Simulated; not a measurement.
Runs of the program on Ga2O3. The typed cell holds 10 atoms: a = 5.322 Å, b = 5.322 Å, c = 5.322 Å, α = 55.82°, β = 55.82°, γ = 55.82°.

| task | level | cell | k mesh | points for each segment of the path | mesh quality | gap on the mesh (eV) | pressure (GPa) | relaxed volume (Å³/atom) | largest force (eV/Å) |
| --- | --- | --- | --- | --- | --- | --- | --- | --- | --- |
| single point | PBE | as given | 3 × 3 × 3 | - | coarse | (c) | (a) | - | 6.72 |
| band structure | LDA | as given | 7 × 7 × 7 | 10 | not flagged | 1.75 | 5.9 | - | 6.30 |
| relaxation of cell and atoms | PBEsol | relaxed | 7 × 7 × 7 | - | not flagged | 2.70 | 0.0 | 9.71 | - |
| relaxation of cell and atoms | BLYP+D3(BJ) | relaxed | 7 × 7 × 7 | - | not flagged | (b) | 0.0 | 9.97 | - |

Alike in all rows: potentials or basis built-in PAW; no spin polarisation; cutoff (eV) 420; smearing fermi-dirac 0.05 eV.

Question: Fill in the values left out.

Answer: (a) 20.9; (b) 2.57; (c) 1.81.

Caveats: some runs use coarse meshes; odd divisions of the mesh miss points on the zone boundary, where band edges often lie, so the gap on the mesh can be too wide (some runs); the PAW data sets come from PBE, with cores solved anew for the run's functional, which leaves a small shift of forces and pressure (some runs); forces of over 1 eV/Å show positions far from the minimum, so gaps and moduli don't describe the material at rest (some runs); the plane-wave basis is chosen anew once the cell has moved, so the energies of steps on either side of that aren't comparable (some runs); so large a pressure means that the cell lies far from this level's equilibrium, or that cutoff or potentials fall short (some runs).

A k mesh can miss the band edges, and the runs leave out spin-orbit coupling on Ga.

Wall-clock times with 10 atoms in the input: PBE single point, 1.8 s; LDA band structure, 55 s; BLYP+D3(BJ) cell relaxation, 3.8 min; PBEsol cell relaxation, 4 min. They ran on 4 threads of Arm Neoverse V2. Launch command: `dft run input.yaml --threads 4 --pin off --max-ram 11264MiB --backend cpu --events-out ev --progress --plain --runs-dir out`. Each time covers all that its run computed. The hosts were shared, and the program was a development build.
